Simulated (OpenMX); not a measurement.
TaC:

```
Ta C
1.0
     0.00000    2.22300    2.22300
     2.22300    0.00000    2.22300
     2.22300    2.22300    0.00000
Ta C
1 1
Direct
  0.00000 0.00000 0.00000
  0.50000 0.50000 0.50000
```

Base run:

```yaml
Program: OpenMX 3.8.5
Functional: PBE
Potentials_or_basis: OpenMX 2013 PBE set, Ta7.0-s3p2d2f2, C6.0-s3p2d2, grid cutoff 400 Ry
k_mesh: 11 × 11 × 11
Occupations: fermi-dirac, width 0.05 eV
Spin: no spin polarisation
```

Its results: pressure 2.5 GPa.

**Question.** The run is repeated on the same cell with these changes: potentials or basis from OpenMX 2013 PBE set, Ta7.0-s3p2d2f2, C6.0-s3p2d2, grid cutoff 400 Ry to OpenMX 2013 PBE set, Ta7.0-s3p2d2, C6.0-s2p2, grid cutoff 400 Ry. What comes out?

**Answer.** Pressure 8.8 GPa.

Caveats: the basis of atomic orbitals isn't converged, which shifts pressures, moduli and gaps.

Timing: of two timed runs behind this (PBE band structure; inputs of 2 atoms), the shorter took 2.4 min of wall time and the longer 4.5 min, on one thread of AMD EPYC 7R43 (Zen 3) or Arm Neoverse V1. The hosts were shared with other jobs, which can slow a run.
